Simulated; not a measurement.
# Ge: how much relativity matters

Aim: hold the cell of Ge and change the physics step by step: no relativity; spin-orbit coupling on; point nuclei; inner shells corrected to Dirac's equation.

Program: an electronic-structure code. Level of theory: DFT, at the level named in each step. These are calculated values, not measurements.

## Step 1: The system as given

The structure is cubic, space group Fd-3m (No. 227). The conventional cell has a = 5.658 Å, b = 5.658 Å, c = 5.658 Å, α = 90.00°, β = 90.00°, γ = 90.00°. Ge (site symmetry -43m) has 4 Ge at 2.45 Å in its first shell of neighbours.

Structure file:

```
Ge
1.0
     0.00000    2.82877    2.82877
     2.82877    0.00000    2.82877
     2.82877    2.82877    0.00000
Ge
2
Direct
  0.50000 0.50000 0.50000
  0.75000 0.75000 0.75000
```

The geometry is a database entry used as it stands. It may stem from high pressure or temperature, or be incomplete, so it serves as a test cell.

Atoms are numbered in the order of the input: Ge1, Ge2.

## Step 2: No relativity, LAPW

The input, input.yaml:

```yaml
crystal:
  lattice:
    - [0.0, 2.82877, 2.82877]
    - [2.82877, 0.0, 2.82877]
    - [2.82877, 2.82877, 0.0]
  atoms:
    - { symbol: Ge, position: [0.5, 0.5, 0.5] }
    - { symbol: Ge, position: [0.75, 0.75, 0.75] }
kpoints:
  mp_grid: { grid: [10, 10, 10] }
  band_path:
    path:
      - [0.0, 0.0, 0.0]
      - [0.5, 0.0, 0.5]
      - [0.625, 0.25, 0.625]
      - [0.375, 0.375, 0.75]
      - [0.0, 0.0, 0.0]
      - [0.5, 0.5, 0.5]
      - [0.5, 0.25, 0.75]
      - [0.5, 0.0, 0.5]
    npoints: 5
scf:
  occupations: { method: fermi_dirac, width: 0.05 }
hamiltonian:
  xc: pbe
  pseudopotentials:
    kind: all_electron
    lapw: { basis_error: 0.00025 }
    relativity: none
output:
  forces: true
  stress: true
  eigenvalues: true
```

On the command line:

```sh
dft run input.yaml --threads 1 --pin off --max-ram 2048MiB --backend cpu --events-out ev --progress --plain --runs-dir out
```

## Step 3: Spin-orbit coupling on, LAPW

input.yaml, as its differences from that of step 2:

```diff
@@ -25,6 +25,3 @@
   xc: pbe
-  pseudopotentials:
-    kind: all_electron
-    lapw: { basis_error: 0.00025 }
-    relativity: none
+  pseudopotentials: { kind: all_electron, lapw: { basis_error: 0.00025 } }
 output:
@@ -33 +30,4 @@
   eigenvalues: true
+magnetization:
+  noncollinear: true
+  spin_orbit: true
```

## Step 4: Spin-orbit coupling on, PAW

input.yaml, as its differences from that of step 3:

```diff
@@ -25,3 +25,3 @@
   xc: pbe
-  pseudopotentials: { kind: all_electron, lapw: { basis_error: 0.00025 } }
+  pseudopotentials: { kind: paw_fr }
 output:
@@ -30,2 +30,7 @@
   eigenvalues: true
+  efg: { contact_densities: true }
+  write_density: true
+  write_potential: true
+  elf: true
+  volumetric_format: npy
 magnetization:
```

## Step 5: Point nuclei, LAPW

The input, input.yaml:

```yaml
crystal:
  lattice:
    - [0.0, 2.82877, 2.82877]
    - [2.82877, 0.0, 2.82877]
    - [2.82877, 2.82877, 0.0]
  atoms:
    - { symbol: Ge, position: [0.5, 0.5, 0.5] }
    - { symbol: Ge, position: [0.75, 0.75, 0.75] }
kpoints:
  mp_grid: { grid: [10, 10, 10] }
scf:
  occupations: { method: fermi_dirac, width: 0.05 }
hamiltonian:
  xc: pbe
  pseudopotentials:
    kind: all_electron
    lapw: { basis_error: 0.00025 }
    nuclear_model: point
output:
  forces: true
  stress: true
  eigenvalues: true
```

## Step 6: Point nuclei, crystal datasets

input.yaml, as its differences from that of step 5:

```diff
@@ -14,6 +14,3 @@
   xc: pbe
-  pseudopotentials:
-    kind: all_electron
-    lapw: { basis_error: 0.00025 }
-    nuclear_model: point
+  pseudopotentials: { kind: all_electron, datasets: crystal, nuclear_model: point }
 output:
@@ -22 +19,2 @@
   eigenvalues: true
+  efg: { contact_densities: true }
```

## Step 7: Inner shells corrected to Dirac's equation, LAPW

input.yaml, as its differences from that of step 6:

```diff
@@ -14,3 +14,6 @@
   xc: pbe
-  pseudopotentials: { kind: all_electron, datasets: crystal, nuclear_model: point }
+  pseudopotentials:
+    kind: all_electron
+    lapw: { basis_error: 0.00025 }
+    dirac_shells: { Ge: ["3p"] }
 output:
@@ -19,2 +22 @@
   eigenvalues: true
-  efg: { contact_densities: true }
```

(Steps that only read results are left out.)

Q: Predict the outcome of this session. Wanted: pressure, no relativity, LAPW; pressure, spin-orbit coupling on, LAPW; pressure, point nuclei, LAPW; pressure, inner shells corrected to Dirac's equation, LAPW.

As calculated:

| quantity | value |
| --- | --- |
| pressure, no relativity, LAPW | 4.04 GPa |
| pressure, spin-orbit coupling on, LAPW | 3.65 GPa |
| pressure, point nuclei, LAPW | 3.65 GPa |
| pressure, inner shells corrected to Dirac's equation, LAPW | 3.65 GPa |

**Reading.** Going from no relativity to the scalar-relativistic run with point nuclei moves the pressure by -0.39 GPa; the heaviest element has Z = 32. From that run, spin-orbit coupling moves the pressure by less than 0.01 GPa. With spin-orbit coupling: in pressure, PAW differs from LAPW by less than 0.01 GPa.

**Sources of the measured values.**

The values are for bulk germanium in the cubic diamond structure (Fd-3m); all but the Raman line are taken from reference works and serve as general guides rather than fine tests. The room-temperature lattice constant is 0.5658 nm [5] and the density at 298 K is 5.3234 g/cm³ [6]; the two agree to within 0.1%. At room temperature the linear thermal expansion coefficient is 5.8 × 10⁻⁶ /K and the specific heat is 0.31 J/(g K) [7]. The room-temperature elastic constants are C11 = 1.289, C12 = 0.483 and C44 = 0.671, in units of 10¹² dyn/cm² [3]. Coherent inelastic neutron scattering at room temperature puts the zone-centre optical phonon at 9.02 ± 0.02 THz [1]. Micro-Raman scattering with 488 nm excitation gives 301 cm⁻¹ for the same mode in a bulk reference sample [8], which agrees within the neutron uncertainty. At X the neutron frequencies are 2.38 ± 0.02 THz (TA), 7.14 ± 0.02 THz (the degenerate LA/LO mode) and 8.17 ± 0.03 THz (TO) [1]. At L they are 1.87 ± 0.02 THz (TA), 6.63 ± 0.04 THz (LA), 7.27 ± 0.02 THz (the optical mode of L1 symmetry) and 8.55 ± 0.03 THz (TO) [1].

The fundamental gap is indirect, from Γ8 to L6, and magnetotransmission at 1.5 K gives 0.744 ± 0.001 eV [4]. The 1S indirect exciton, measured at 2.1 and 5.1 K, lies at 0.74046 ± 0.00003 eV [4], lower by the exciton binding energy of roughly 4 meV, so it is not itself the band gap. The direct gap at Γ, from magnetoabsorption, is 0.898 ± 0.001 eV at 1.5 K and 0.805 ± 0.001 eV at 293 K [4], a fall of 0.093 eV on warming. Electroreflectance at 10 K gives a valence-band spin-orbit splitting of 0.297 eV [4]. A static calculation without spin-orbit coupling misses the rise of the valence-band top by a third of this splitting, about 0.1 eV, as well as the zero-point lowering of the gaps, and both omissions make its gaps larger. The pressure coefficients are 5 × 10⁻⁶ eV cm²/kgf for the indirect gap and 12 × 10⁻⁶ eV cm²/kgf for the direct gap [9], or about 0.05 and 0.12 eV/GPa. The static dielectric constant at room temperature is 16.0 [7].

Cyclotron and magnetophonon resonance over 30–100 K give electron masses at the L minimum of 0.0807 ± 0.0008 m0 (transverse) and 1.57 ± 0.03 m0 (longitudinal) [2]. At 30 K the electron mass at Γ is 0.0380 ± 0.0005 m0 from piezomagnetoreflectance, and the split-off hole mass is 0.095 ± 0.007 m0 from piezomagnetoabsorption [2]. Cyclotron resonance at 4 K, with the field along [100], [110] and [111] in turn, gives heavy-hole masses of 0.284 ± 0.001, 0.352 ± 0.004 and 0.376 ± 0.001 m0, and light-hole masses of 0.0438 ± 0.0003, 0.0430 ± 0.0003 and 0.0426 ± 0.0002 m0 [2]. These hole masses describe orbits around the field direction, not the band curvature along it.

Sources

[1] a printed reference work, on heat capacities and phonon frequencies of group IV semiconductors
[2] a printed reference work, on effective masses and transport in group IV semiconductors
[3] a printed reference work, on silicon and semiconductor properties for mechanical sensors
[4] a printed reference work, on band gaps and excitons of Group IV semiconductors
[5] a printed reference work, on introduction to compound semiconductors and their properties
[6] a printed reference work, on unit conversions and silicon and germanium properties
[7] a printed reference work, on semiconductor property tables for germanium, silicon, gallium arsenide
[8] "Defect-free high Sn-content GeSn on insulator grown by rapid melting growth" (2016, doi:10.1038/srep38386)
[9] a printed reference work, on pressure dependence of semiconductor energy gaps

Run times: 6 timed runs behind this (inputs of 2 atoms) took 3.5 s to 5.2 min of wall time each (median 25 s), on one thread of Arm Neoverse V1. The hosts were shared with other jobs. The program was a development build.
